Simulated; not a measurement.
**EuFe2As2: single point with PBEsol**

The system is EuFe2As2.

```
CELL_PARAMETERS angstrom
0.00000 2.77730 6.02950
2.74915 0.00000 6.02950
2.74915 2.77730 0.00000
ATOMIC_POSITIONS crystal
Eu 0.99226 0.00044 0.01216
As 0.63296 0.64239 0.36255
As 0.36629 0.35728 0.63455
Fe 0.24790 0.25788 0.25291
Fe 0.74401 0.75741 0.75341
```

The cell isn't the ideal one: atoms moved at random, drawn with an rms of 0.05 Å.

* Program: an electronic-structure code
* Task: single point
* Functional: PBEsol
* Potentials or basis: built-in PAW
* Cutoff: 420 eV (not typed: the program's choice for these potentials)
* k mesh: 7 × 7 × 7
* Occupations: fermi-dirac, width 0.05 eV
* Spin: collinear spin, ferromagnetic start
* Starting moments: [7.0, 0.0, 0.0, 3.0, 3.0] μB

The pressure is -10.5 GPa, the largest force is 1.100 eV/Å and the band gap on the k mesh is none (metal or under the smearing width). The net moment is 8.18 μB per cell. The absolute moment is 8.45 μB per cell and the site moments are Eu +6.74; As -0.05, -0.04; Fe +0.64, +0.62 μB.

Forces in eV/Å, atoms in the order of the input:
```
Eu  -0.089 -0.035  0.121
As   0.112  0.084  1.091
As   0.461 -0.001 -0.777
Fe  -0.212 -0.177 -0.334
Fe  -0.272  0.129 -0.102
```

Stress tensor (GPa, compression positive):
```
-10.09   0.27   0.61
  0.27 -10.83  -0.20
  0.61  -0.20 -10.58
```

Levels at points of the mesh, in eV from the Fermi level:
Spin up:
| k point | band 42 | band 43 | band 44 | band 45 | band 46 | band 47 |
| --- | --- | --- | --- | --- | --- | --- |
| (0.00, 0.00, 0.00) | -0.32 | -0.31 | -0.18 | 0.40 | 2.10 | 2.15 |
Spin down:
```
           k point  band 32  band 33  band 34  band 35  band 36  band 37  band 38  band 39  band 40  band 41
(0.00, 0.00, 0.00)    -0.84    -0.60     0.23     0.26     0.35     0.65     0.86     2.28     2.31     2.53
```

Run time: 6 min on 2 threads of Intel(R) Xeon(R) 6975P-C (Granite Rapids) (shared host), peak memory 4.4 GiB.

Caveat: spin-orbit coupling is left out, which moves the levels of the heavy elements; without U or exact exchange the f levels are misplaced, which can close gaps and shift moments and volumes; only a ferromagnetic start was run, and an antiferromagnetic order may lie lower in energy; the PAW data sets come from PBE, with cores solved anew for the run's functional, which leaves a small shift of forces and pressure. The state reached can hang on the start; a lower one may exist.
